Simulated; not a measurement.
The system is TiAu.

```
Au Ti
1.0
     2.98648    0.00000    0.00000
    -1.49324    2.58636    0.00000
     0.00000    0.00000    4.55402
Au Ti
1 1
Direct
  0.33333 0.66667 0.50000
  0.00000 0.00000 0.00000
```

Measurements of this composition are mostly on another form, of space group No. 51.

```yaml
Program: an electronic-structure code
Task: single point
Functional: PBE
Potentials_or_basis: all-electron LAPW, scalar-relativistic
Cutoff: 238 eV (chosen from the basis error)
Basis_error_allowed: 0.001 eV/atom
k_mesh: 10 × 10 × 6
Occupations: fermi-dirac, width 0.05 eV
Spin: no spin polarisation
```

On this cell: pressure -1.2 GPa; largest force under 0.003 eV/Å; band gap on the k mesh none (metal or under the smearing width).

The same run follows on a disturbed copy (atoms moved at random, drawn with an rms of 0.05 Å):

```
Au Ti
1.0
     2.98648    0.00000    0.00000
    -1.49324    2.58636    0.00000
     0.00000    0.00000    4.55402
Au Ti
1 1
Direct
  0.32064 0.65722 0.50385
  0.01452 0.01342 0.99395
```

Problem. What changes?

Solution. The energy (extrapolated to zero smearing) moves by +6.1 meV/atom; pressure -0.9 GPa; largest force 0.304 eV/Å; band gap on the k mesh none (metal or under the smearing width).

Forces in eV/Å, atoms in the order of the input:
```
Au   0.093  0.131 -0.258
Ti  -0.093 -0.131  0.258
```

Stress tensor (GPa, compression positive):
```
-1.68 -0.68 -0.07
-0.68 -0.06 -0.12
-0.07 -0.12 -1.03
```

Run times: of two timed runs behind this (PBE single point; inputs of 2 atoms), the shorter took 30 s of wall time and the longer 4.4 min, on one thread of AMD EPYC 7R13 (Zen 3) or Intel Xeon at 2.5 GHz (Skylake/Cascade Lake). Launch command: `dft run input.yaml --threads 1 --pin off --max-ram 3072MiB --backend cpu --events-out ev --progress --plain --runs-dir out`. The hosts were shared, so the times are rough. The program was a development build.
